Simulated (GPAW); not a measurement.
# LuP (Fm-3m) in GPAW: Fermi surface with r2SCAN

Aim: the Fermi surface of LuP with r2SCAN.

Everything below comes from runs of GPAW 26.7.0. Logs are shortened: lines on timing, memory, paths and dates and some standing lists are left out, and cuts for length are marked. The log counts tension as positive stress, the text compression.

## Step 1: The structure

The structure is cubic, space group Fm-3m (No. 225). Conventional cell: a = 5.524 Å, b = 5.524 Å, c = 5.524 Å, α = 90.00°, β = 90.00°, γ = 90.00°. Around Lu (site symmetry m-3m) lie 6 P at 2.76 Å. P (site symmetry m-3m) is surrounded by 6 Lu at 2.76 Å.

The cell comes from a database or a generator and needn't be the stable form of this composition.

## Step 2: Fermi surface, r2SCAN

run.py reads:

```python
import json
import numpy as np
from ase.dft.bandgap import bandgap
from ase.io import read, write
from ase.units import GPa
from gpaw import GPAW, PW

atoms = read('LuP.cif')

calc = GPAW(mode=PW(800),
            xc='MGGA_X_R2SCAN+MGGA_C_R2SCAN',
            kpts={'size': (8, 8, 8), 'gamma': True},
            occupations={'name': 'fermi-dirac', 'width': 0.05},
            nbands=29,
            convergence={'density': 1e-05, 'energy': 1e-05},
            maxiter=150,
            txt='gpaw.txt')
atoms.calc = calc
energy = atoms.get_potential_energy()
forces = atoms.get_forces()
stress = atoms.get_stress()
calc.write('gs.gpw')
write('result.traj', atoms)
print(f'Energy: {energy:.6f} eV')
print('Forces (eV/A):')
print(forces.round(4))
print('Stress (GPa):', (stress / GPa).round(3))
print('Fermi level:', round(calc.get_fermi_level(), 4), 'eV')
print(f'Gap: {bandgap(calc)[0]:.4f} eV, direct: {bandgap(calc, direct=True)[0]:.4f} eV')

size = (12, 12, 12)
dense = calc.fixed_density(kpts={'size': size, 'gamma': True}, update_fermi_level=True,
                           convergence={'bands': 'CBM+2.0', 'eigenstates': 1e-7}, txt='dense.txt')
ef = dense.get_fermi_level()
index = np.round(dense.get_bz_k_points() * size).astype(int) % size
recip = 2 * np.pi * atoms.cell.reciprocal()
sheets = []
for s, e_kn in enumerate(dense.eigenvalues()):
    for n in range(e_kn.shape[1] - 2):
        if e_kn[:, n].min() < ef < e_kn[:, n].max():
            e = np.empty(size)
            e[tuple(index.T)] = e_kn[dense.get_bz_to_ibz_map(), n] - ef
            de = np.array([(np.roll(e, -1, c) - np.roll(e, 1, c)) * size[c] / 2 for c in range(3)])
            v = np.linalg.norm(np.einsum('vc,cxyz->vxyz', np.linalg.inv(recip), de), axis=0)
            w = np.exp(-(e / 0.1)**2) / (0.1 * np.pi**0.5)
            sheets.append({'spin': s, 'band': n, 'filled': (e < 0).mean(), 'dos': w.mean(), 'bottom': e.min(), 'top': e.max(),
                           'velocity': (w * v).sum() / w.sum() * 1.519267e5, 'slice': e[:, :, 0].round(3).tolist()})
            print(f'spin {s} band {n}: filled share {sheets[-1]["filled"]:.3f}, from {e.min():.3f} to {e.max():.3f} eV,',
                  f'{w.mean():.3f} states/eV, mean velocity {sheets[-1]["velocity"]:.3e} m/s')
print('Fermi level on the dense mesh:', round(ef, 4), 'eV,', len(sheets), 'sheets')
json.dump({'ef': ef, 'sheets': sheets}, open('fermi.json', 'w'))
```

LuP.cif reads:

```cif
data_LuP
_cell_length_a 3.90585631
_cell_length_b 3.90585631
_cell_length_c 3.90585631
_cell_angle_alpha 60.00000000
_cell_angle_beta 60.00000000
_cell_angle_gamma 60.00000000
_space_group_name_H-M_alt 'P1'
_space_group_name_Hall 'P 1'
_space_group_IT_number 1
loop_
_space_group_symop_operation_xyz
'x,y,z'
loop_
_atom_site_label
_atom_site_type_symbol
_atom_site_symmetry_multiplicity
_atom_site_Wyckoff_symbol
_atom_site_fract_x
_atom_site_fract_y
_atom_site_fract_z
_atom_site_occupancy
Lu1 Lu 1 a 0.0000000000 0.0000000000 0.0000000000 1
P1 P 1 a 0.5000000000 0.5000000000 0.5000000000 1
```

Potentials or basis: GPAW PAW data sets (gpaw-data 1.2.1), pw.

On the command line:

```
$ OMP_NUM_THREADS=1 python run.py
```

gpaw.txt:

```text
__  _  _
 | _ |_)|_||  |
 |__||  | ||/\| - 26.7.0

Input parameters:
  mode=PW(ecut=800.0),
  convergence={'density': 1e-05, 'energy': 1e-05},
  kpts=MonkhorstPack(size=(8, 8, 8), gamma=True),
  maxiter=150,
  nbands=29,
  occupations=Occupations(name='fermi-dirac', width=0.05),
  xc=XC(name='MGGA_X_R2SCAN+MGGA_C_R2SCAN')

Diagonalizing LCAO Hamiltonian
Converting LCAO to pw mode

                  P

       Lu

Atoms  # Å, Bohr magnetons
|   | symbol |        x |        y |        z |    initial magnetic moments |
|---|--------|----------|----------|----------|-----------------------------|
| 0 |     Lu | 0.000000 | 0.000000 | 0.000000 | ( 0.0000,  0.0000,  0.0000) |
| 1 |      P | 3.905856 | 2.255047 | 1.594559 | ( 0.0000,  0.0000,  0.0000) |

Unit cell  # Å
| periodic |        x |        y |        z |  lengths |    angles |
|----------|----------|----------|----------|----------|-----------|
|      yes | 3.905856 | 0.000000 | 0.000000 | 3.905856 | 60.000000 |
|      yes | 1.952928 | 3.382571 | 0.000000 | 3.905856 | 60.000000 |
|      yes | 1.952928 | 1.127524 | 3.189118 | 3.905856 | 60.000000 |

Number of symmetries: 48
Symmetry operations  # r_c * U_cc + t_c -> r_c
|    | kind |            matrix            |
|----|------|------------------------------|
|  0 |  σ   |  1, 0, 0,  1, 0,-1,  1,-1, 0 |
|  1 |  C2  |  1, 0, 0,  1,-1, 0,  1, 0,-1 |
|  2 |  E   |  1, 0, 0,  0, 1, 0,  0, 0, 1 |
|  3 |  σ   |  1, 0, 0,  0, 0, 1,  0, 1, 0 |
|  4 |  C4  |  1, 0,-1,  1, 0, 0,  1,-1, 0 |
|  5 |  S6  |  1, 0,-1,  1,-1, 0,  1, 0, 0 |
|  6 |  σ   |  1, 0,-1,  0, 1,-1,  0, 0,-1 |
|  7 |  C3  |  1, 0,-1,  0, 0,-1,  0, 1,-1 |
|  8 |  S6  |  1,-1, 0,  1, 0, 0,  1, 0,-1 |
|  9 |  C4  |  1,-1, 0,  1, 0,-1,  1, 0, 0 |
| 10 |  C3  |  1,-1, 0,  0,-1, 1,  0,-1, 0 |
| 11 |  σ   |  1,-1, 0,  0,-1, 0,  0,-1, 1 |
| 12 |  σ   |  0, 1, 0,  1, 0, 0,  0, 0, 1 |
| 13 |  C4  |  0, 1, 0,  0, 1,-1, -1, 1, 0 |
| 14 |  C3  |  0, 1, 0,  0, 0, 1,  1, 0, 0 |
| 15 |  S6  |  0, 1, 0, -1, 1, 0,  0, 1,-1 |
| 16 |  C2  |  0, 1,-1,  1, 0,-1,  0, 0,-1 |
| 17 |  σ   |  0, 1,-1,  0, 1, 0, -1, 1, 0 |
| 18 |  S4  |  0, 1,-1,  0, 0,-1,  1, 0,-1 |
| 19 |  C4  |  0, 1,-1, -1, 1, 0,  0, 1, 0 |
| 20 |  C3  |  0, 0, 1,  1, 0, 0,  0, 1, 0 |
| 21 |  σ   |  0, 0, 1,  0, 1, 0,  1, 0, 0 |
| 22 |  S6  |  0, 0, 1,  0,-1, 1, -1, 0, 1 |
| 23 |  C4  |  0, 0, 1, -1, 0, 1,  0,-1, 1 |
| 24 |  S4  |  0, 0,-1,  1, 0,-1,  0, 1,-1 |
| 25 |  C3  |  0, 0,-1,  0, 1,-1,  1, 0,-1 |
| 26 |  C2  |  0, 0,-1,  0,-1, 0, -1, 0, 0 |
| 27 |  S6  |  0, 0,-1, -1, 0, 0,  0,-1, 0 |
| 28 |  S4  |  0,-1, 1,  1,-1, 0,  0,-1, 0 |
| 29 |  C4  |  0,-1, 1,  0, 0, 1, -1, 0, 1 |
| 30 |  C2  |  0,-1, 1,  0,-1, 0,  1,-1, 0 |
| 31 |  σ   |  0,-1, 1, -1, 0, 1,  0, 0, 1 |
| 32 |  C3  |  0,-1, 0,  1,-1, 0,  0,-1, 1 |
| 33 |  S6  |  0,-1, 0,  0, 0,-1, -1, 0, 0 |
| 34 |  S4  |  0,-1, 0,  0,-1, 1,  1,-1, 0 |
| 35 |  C2  |  0,-1, 0, -1, 0, 0,  0, 0,-1 |
| 36 |  C2  | -1, 1, 0,  0, 1, 0,  0, 1,-1 |
| 37 |  S6  | -1, 1, 0,  0, 1,-1,  0, 1, 0 |
| 38 |  S4  | -1, 1, 0, -1, 0, 1, -1, 0, 0 |
| 39 |  C3  | -1, 1, 0, -1, 0, 0, -1, 0, 1 |
| 40 |  S6  | -1, 0, 1,  0, 0, 1,  0,-1, 1 |
| 41 |  C2  | -1, 0, 1,  0,-1, 1,  0, 0, 1 |
| 42 |  C3  | -1, 0, 1, -1, 1, 0, -1, 0, 0 |
| 43 |  S4  | -1, 0, 1, -1, 0, 0, -1, 1, 0 |
| 44 |  C2  | -1, 0, 0,  0, 0,-1,  0,-1, 0 |
| 45 |  i   | -1, 0, 0,  0,-1, 0,  0, 0,-1 |
| 46 |  σ   | -1, 0, 0, -1, 1, 0, -1, 0, 1 |
| 47 |  C2  | -1, 0, 0, -1, 0, 1, -1, 1, 0 |

BZ-sampling:
  Number of BZ points: 512
  Number of IBZ points: 29

  Monkhorst-Pack size: [8, 8, 8]
  Monkhorst-Pack shift: [0.0625, 0.0625, 0.0625]

K-points  # in reciprocal-cell coordinates
|     |                                coordinates |     weight |
|-----|--------------------------------------------|------------|
|   0 | (  0.00000000,   0.00000000,   0.00000000) | 0.00195312 |
|   1 | (  0.12500000,   0.12500000,   0.00000000) | 0.01171875 |
|   2 | (  0.12500000,   0.12500000,   0.12500000) | 0.01562500 |
|   3 | (  0.25000000,   0.12500000,   0.12500000) | 0.02343750 |
|   4 | (  0.25000000,   0.25000000,   0.00000000) | 0.01171875 |
|   5 | (  0.25000000,   0.25000000,   0.12500000) | 0.04687500 |
|   6 | (  0.25000000,   0.25000000,   0.25000000) | 0.01562500 |
|   7 | (  0.37500000,   0.25000000,  -0.37500000) | 0.04687500 |
|   8 | (  0.37500000,   0.25000000,   0.12500000) | 0.04687500 |
|   9 | (  0.37500000,   0.25000000,   0.25000000) | 0.04687500 |
| ... |                                            |            |
|  28 | (  0.50000000,   0.50000000,   0.50000000) | 0.00781250 |

Plane wave coefficients: 2200
Cutoff: 800.0 eV

Spin-components: 1 (collinear spins)
Bands:           29
Projectors:      13
Spin-degeneracy: 2
Datatype:        complex128

Parallelization:
  kpt:    1
  domain: 1
  band:   1

Density:
  Valence electrons: 30.0
  Components: 1
  Grid points: [27 27 27]
  Charge: 0.0  # |e|

Potential:
  Grid points: [27 27 27]

species:
  Lu:
    name:    Lutetium
    Z:       71.0
    valence: 25
    core:    46
    charge:  0.0  # [|e|]
    compensation charges:
      type: gauss
      rc: 0.35  # [Å]
      lmax: 2
    cutoffs:
      filter: 1.17  # [Å]
      core: 1.59  # [Å]
    projectors
    | kind |    occ | energy [eV] | rcut [Å] |
    |------|--------|-------------|----------|
    |   5s |  2.000 |     -61.058 |    1.164 |
    |   6s |  2.000 |      -4.659 |    1.164 |
    |   5p |  6.000 |     -31.661 |    1.164 |
    |   6p |  0.000 |      -1.345 |    1.164 |
    |   5d |  1.000 |      -1.749 |    1.164 |
    |   4f | 14.000 |      -9.614 |    1.164 |
    |    d |        |      25.463 |    1.164 |
    |    f |        |      17.597 |    1.164 |

    Using partial waves for Lu as LCAO basis

  P:
    name:    Phosphorus
    Z:       15.0
    valence: 5
    core:    10
    charge:  0.0  # [|e|]
    compensation charges:
      type: gauss
      rc: 0.30  # [Å]
      lmax: 2
    cutoffs:
      filter: 1.69  # [Å]
      core: 1.81  # [Å]
    projectors
    | kind |    occ | energy [eV] | rcut [Å] |
    |------|--------|-------------|----------|
    |   3s |  2.000 |     -13.968 |    0.953 |
    |   3p |  3.000 |      -5.506 |    0.953 |
    |    s |        |      13.244 |    0.953 |
    |    p |        |      21.705 |    0.953 |
    |    d |        |       0.000 |    0.953 |

    Using partial waves for P as LCAO basis

Reference energy: -405590.148806  # eV

eigensolver:
  PPCG
  Converge bands: occupied
  niter=2

density mixing:
  MSR1-Mixer
  Pratt-step length: 0.05
  Maximum mixing coefficient: 0.75
  Old densities: 10
  SVD Regularization: 0.005
  Good broyden scale: 1.0
  Trust region scale: 1.0
  Backstep threshold: 4.0
  History deletion threshold: 6.0
  Fourier metric: weight=20.0, sigma=0.015

occupation numbers:
  Fermi-Dirac:
    width: 0.0500  # eV

poisson solver:
  ecut: 6400.0  # eV

xc functional:
  name: MGGA_X_R2SCAN+MGGA_C_R2SCAN with 2 nearest neighbor stencil

convergence criteria:
[... 6 lines left out ...]
|iter     | |      energy | eigst |  dens |
|---------|-|-------------|-------|-------|
|iter:   1| |  -33.863201 | -0.77 |       |
|iter:   2| |  -28.447245 | -1.62 | -1.35 |
|iter:   3| |  -28.191524 | -2.30 | -1.32 |
|iter:   4| |  -28.214006 | -2.64 | -1.72 |
|iter:   5| |  -28.190908 | -2.36 | -1.84 |
|iter:   6| |  -28.193176 | -3.81 | -2.15 |
|iter:   7| |  -28.188599 | -3.56 | -2.32 |
|iter:   8| |  -28.188520 | -5.27 | -3.01 |
|iter:   9| |  -28.188524c| -5.96 | -3.54 |
|iter:  10| |  -28.188522c| -6.90 | -4.09 |
|iter:  11| |  -28.188522c| -8.51c| -4.89 |
|iter:  12| |  -28.188522c| -8.11c| -5.59c|

Converged in 12 steps
Energy contributions relative to reference atoms: (reference = -405590.148806)

Energy contributions:
  Kinetic:          29.161561
  Coulomb:         -26.590711
  Zero:             -0.656302
  External:          0.000000
  Xc:              -30.101896
  Entropy:          -0.002349
  Spinorbit:         0.000000
  ----------------------------
  Free energy:     -28.189697
  Extrapolated:    -28.188522

dipole moment: (-35.707452, -20.615707, -14.577506)  # |e|*Ang

Fermi level: 8.138
Eigenvalues  # (at kpt = [0.000, 0.000, 0.000])
| band index |      eig [eV] | occ [0-2] |
|------------|---------------|-----------|
|          0 |       -49.239 |     2.000 |
|        ... |               |           |
|          4 |        -3.384 |     2.000 |
|          5 |         3.567 |     2.000 |
|          6 |         3.567 |     2.000 |
|          7 |         3.567 |     2.000 |
|          8 |         3.628 |     2.000 |
|          9 |         3.681 |     2.000 |
[... 8 lines left out ...]
|         18 |        10.882 |     0.000 |
|         19 |        10.882 |     0.000 |
|        ... |               |           |
|         28 |        27.812 |     0.000 |

No gap
No difference between direct/indirect transitions

Forces  # eV/Ang
|        x |       y |        z |
|----------|---------|----------|
| -0.00000 | 0.00000 | -0.00000 |  # Lu   0
|  0.00000 | 0.00000 |  0.00000 |  # P    1

Stress tensor  # eV/Ang^3
|        x |        y |         z |
|----------|----------|-----------|
| 0.000362 | 0.000000 | -0.000000 |
| 0.000000 | 0.000362 |  0.000000 |
| 0.000000 | 0.000000 |  0.000362 |

# Writing to gs.gpw (mode='')
```

It took 4.1 min on 1 thread of AMD EPYC 7B13 (Zen 3), shared host; peak memory 1.2 GiB.

What came out:

```yaml
Free_energy: -28.1897 eV
Pressure: -0.1 GPa
Band_gap_on_the_k_mesh: none (metal or under the smearing width)
```

Levels at points of the mesh, in eV from the Fermi level:
```csv
k point,band 12,band 13,band 14,band 15,band 16,band 17,band 18,band 19
"(0.00, 0.00, 0.00)",-4.46,0.60,0.60,0.60,1.96,1.96,1.96,2.74
"(0.50, 0.50, 0.00)",-4.47,-3.27,-0.83,-0.83,-0.25,3.86,4.05,6.23
"(0.50, 0.50, 0.50)",-4.45,-4.44,-2.18,-2.18,4.53,5.24,5.24,5.36
```

Caveat: one-centre terms of the f shell are cut off; the PAW data sets were made with another functional, which shifts forces and pressure a little. Spin-orbit coupling is left out, which matters for the levels of Lu.
